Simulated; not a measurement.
# ZrS (Fm-3m): notebook

The runs below take ZrS through single point, with PBE.

All numbers are computed with an electronic-structure code; they aren't measurements. Logs are shortened: lines on timing, memory, paths and dates and some standing lists are left out, and cuts for length are marked.

## Step 1: The structure

It takes space group Fm-3m (No. 225, cubic). The conventional cell has a = 5.250 Å, b = 5.250 Å, c = 5.250 Å, α = 90.00°, β = 90.00°, γ = 90.00°. Zr (site symmetry m-3m) has 6 S at 2.62 Å as nearest neighbours. S (site symmetry m-3m) is surrounded by 6 Zr at 2.62 Å.

## Step 2: Single point, PBE

input.yaml reads:

```yaml
crystal:
  lattice:
    - [0.0, 2.625, 2.625]
    - [2.625, 0.0, 2.625]
    - [2.625, 2.625, 0.0]
  atoms:
    - { symbol: Zr, position: [0.0, 0.0, 0.0] }
    - { symbol: S, position: [0.5, 0.5, 0.5] }
hamiltonian:
  xc: pbe
  pseudopotentials: { kind: paw }
kpoints:
  mp_grid: { grid: [9, 9, 9] }
scf:
  occupations: { method: gaussian, width: 0.029 }
output:
  forces: true
  stress: true
  eigenvalues: true
```

Potentials or basis: built-in PAW.

Command:

```bash
> dft run input.yaml --threads 2 --pin off --max-ram 5632MiB --backend cpu --events-out ev --progress --plain --runs-dir out
```

Output:

```text
Warning: RAYON_NUM_THREADS=2 ignored (pool sized by the plan → 2); use --threads N
Engine: dft, x86_64-unknown-linux-gnu
Pseudopotentials: kind: paw
Pseudopotential: Zr, paw, valence charge 12, recommended cutoff 420 eV (normal), Zr.paw
Pseudopotential: S, paw, valence charge 6, recommended cutoff 420 eV (normal), S.paw
Functional definition: PBE
  parameter kappa = 0.804
  parameter beta = 0.06672455060314922
  exchange = pbe_x(kappa = kappa, mu = beta*pi^2/3)
  correlation = pbe_c(beta = beta)
Crystal: 2 atoms, lattice volume = 36.176 Å³
Basis set: ecut = 420 eV, 725 PW (Γ), exchange–correlation on 50×50×50 points (8 copies of the dense FFT grid, shifted against one another)
Bands: 13, of which v1, the nominal top of the filled ones, is band 9 counted from 1 (8 counted from 0)
Symmetry: 48 space group operations
Space group: Fm-3m (ITA 225), of the structure as read, at distance tolerance 3.3e-5 Å
k-points: 35 of 729
Non-local potential: Zr, projectors of the file, l = 0: 3, l = 1: 2, l = 2: 2, l = 3: 2
Non-local potential: S, projectors of the file, l = 0: 2, l = 1: 2, l = 2: 2
PAW form: soft (Blöchl's): semilocal exchange-correlation on the pseudo side does not see the compensation charge
PAW one-centre angular grid: Zr, 590 points (default); XC on 64 Gauss nodes
PAW one-centre angular grid: S, 110 points (default); XC on 64 Gauss nodes
Initial density: superposition of atomic densities (neutral atoms: chi_scale 0, normalization atom), corrected by the library's trained network
Initial wavefunctions: pseudopotential atomic-orbital guess
Functional: x = pbe(κ = 0.804, μ = 0.2195149727645171), c = pbe(β = 0.06672455060314922)
SCF iter   1: F=—  HF=-5088.679977 eV  |F-HF|=—  |Δ(HF+E_count)|=         —  Δρ=2.42e-3  dr2=1.22e-3  ethr=1.77e-3  ⟨swp⟩=5.6  Hψ=5684  notcnv=0
automatic band count: the SCF goes on with 17 bands, as 13 were too few: the levels above may hold too much charge
preconditioner: auto → none  [insulator: Δε(μ)=0.116 eV  Ē_g=11.458 eV  σ=0.029 eV  W_gap=0.67  n_scr=14 (ndim 8)  ℏωp=19.5 eV  f_vac=0.000  D(μ)=2.34/eV (n_scr^D=26)  ε∞_Penn≈3.9]
SCF iter   2: F=—  HF=-5088.677762 eV  |F-HF|=—  |Δ(HF+E_count)|=   2.21e-3  Δρ=1.20e-3  dr2=3.52e-4  ethr=6.78e-6  ⟨swp⟩=2.3  Hψ=1123  notcnv=0  defer=43
SCF iter   3: F=—  HF=-5088.677870 eV  |F-HF|=—  |Δ(HF+E_count)|=   1.08e-4  Δρ=4.39e-4  dr2=7.64e-5  ethr=1.96e-6  ⟨swp⟩=2.0  Hψ=788  notcnv=0  defer=43
SCF iter   4: F=—  HF=-5088.677873 eV  |F-HF|=—  |Δ(HF+E_count)|=   3.40e-6  Δρ=1.40e-4  dr2=6.45e-6  ethr=4.25e-7  ⟨swp⟩=3.0  Hψ=819  notcnv=0  defer=43
iter 5 did not close the SCF: its close was put off for the readings that it lacked (scf_convergence_deferred on its scf_iter line)
SCF iter   5: F=-5088.677871 eV  HF=-5088.677871 eV  |F-HF|=2.34e-8  |Δ(HF+E_count)|=   1.91e-6  Δρ=1.25e-5  dr2=5.09e-8  ethr=3.58e-8  ⟨swp⟩=3.0  Hψ=817  notcnv=0  defer=43
SCF iter   6: F=-5088.677871 eV  HF=-5088.677871 eV  |F-HF|=9.99e-10  |Δ(HF+E_count)|=   9.67e-9  Δρ=1.91e-6  dr2=1.55e-9  ethr=2.83e-10  ⟨swp⟩=5.1  Hψ=2487  notcnv=0
SCF 1 converged in 6 iterations: F = -5088.677871 eV  dr2 = 1.55e-9
SCF converged after 6 iterations
Free energy (F): -5088.677871 eV
Harris-Foulkes:  -5088.677871 eV  (|F-HF|=9.99e-10)
Internal energy: -5088.676884 eV  (E = F + TS)
E sigma→0 (E₀):  -5088.677378 eV
Entropy (-TS):   -0.000987 eV (-0.494 meV/atom)
Fermi energy:    14.577218 eV
--- Per-component energies (eV) ---
  E_band       = -72.678788
  E_kinetic    = 444.278534
  E_local      = -698.812878  (includes V_loc(G=0)·N_el)
  E_nonlocal   = 107.721587
  E_hartree    = 220.361107
  E_xc         = -260.856166
  E_vxc        = -281.338768  (∫ρ·V_xc dr)
  E_paw        = -3554.389629  (= ΣΔE_a)
  E_vpaw       = -85.248739  (= ΣTr[D̂ρ^β])
  E_aug_tail   = 0.000026  (compensation charges beyond the density's cutoff)
  E_ewald      = -1346.979466
  E_smearing   = -0.000987  (= −TS)
  E_closure    = -0.000000  (closes the sum)
  Σ components = -5088.677871   (vs F -5088.677871, Δ=0.00e0)
--- Forces (eV/Å), atoms counted from 1 ---
  atom   1  Zr    -0.00000000     0.00000000     0.00000000
  atom   2  S      0.00000000    -0.00000000     0.00000000
  max |Σ_I F_I| component: 1.68e-30 eV/Å
--- Stress (GPa, compression-positive) ---
       -1.701629      -0.000000       0.000000
        0.000000      -1.701629       0.000000
       -0.000000      -0.000000      -1.701629
  P = ⅓ Tr σ = -1.7016 GPa (-17.016 kbar)
--- Band table (eV; the first three rows and the last of 35) ---
  k-point 0: bands = ["-35.4050", "-13.3710", "-13.3710", "-13.3710", "-1.2559", "11.0558", "11.0558", "11.0558", "13.2616", "13.2616", "13.2616", "13.9308", "13.9308", "16.4669", "21.8101", "26.6896", "26.6896"]
  k-point 1: bands = ["-35.4020", "-13.4127", "-13.3745", "-13.3745", "-1.1025", "10.2151", "10.5154", "10.5154", "13.5199", "13.5199", "13.5576", "14.6923", "14.6923", "17.1500", "22.2917", "25.8109", "26.1033"]
  k-point 2: bands = ["-35.3944", "-13.5163", "-13.3835", "-13.3835", "-0.6915", "8.7609", "9.6673", "9.6673", "13.9972", "14.1511", "14.1511", "16.2923", "16.2923", "18.4883", "22.6862", "24.4709", "24.4709"]
  k-point 34: bands = ["-35.3717", "-13.5833", "-13.5406", "-13.4794", "-0.1051", "8.2090", "8.7824", "8.8042", "14.1815", "15.1147", "16.3939", "16.9203", "17.2364", "21.4281", "22.1579", "22.7940", "23.9330"]
```

Run time: 0.76 s. Hardware: 2 threads of Intel Xeon 6975P-C (Granite Rapids), shared host; peak memory 0.34 GiB.

Results:

| Item | Value |
| --- | --- |
| Free energy | -5088.6779 eV |
| Pressure | -1.7 GPa |
| Band gap on the k mesh | none (metal or under the smearing width) |

Levels at points of the mesh, in eV from the Fermi level:
| k point | band 5 | band 6 | band 7 | band 8 | band 9 | band 10 | band 11 | band 12 | band 13 | band 14 |
| --- | --- | --- | --- | --- | --- | --- | --- | --- | --- | --- |
| (0.00, 0.00, 0.00) | -15.83 | -3.52 | -3.52 | -3.52 | -1.32 | -1.32 | -1.32 | -0.65 | -0.65 | 1.89 |

## Step 3: Single point, PBE

Changes to input.yaml since step 2:

```diff
@@ -14,3 +14,3 @@
 scf:
-  occupations: { method: gaussian, width: 0.029 }
+  occupations: { method: gaussian, width: 0.03 }
 output:
```

Potentials or basis: built-in PAW.

Command:

```bash
> dft run input.yaml --threads 2 --pin off --max-ram 5632MiB --backend cpu --events-out ev --progress --plain --runs-dir out
```

Run time: 0.91 s. Hardware: 2 threads of Intel Xeon 6975P-C (Granite Rapids), shared host; peak memory 0.34 GiB.

Results (log left out):

```
Free energy            : -5088.6779 eV
Pressure               : -1.7 GPa
Band gap on the k mesh : none (metal or under the smearing width)
```

Levels at points of the mesh, in eV from the Fermi level:
```tsv
k point	band 5	band 6	band 7	band 8	band 9	band 10	band 11	band 12	band 13	band 14
(0.00, 0.00, 0.00)	-15.83	-3.52	-3.52	-3.52	-1.32	-1.32	-1.32	-0.65	-0.65	1.89
```
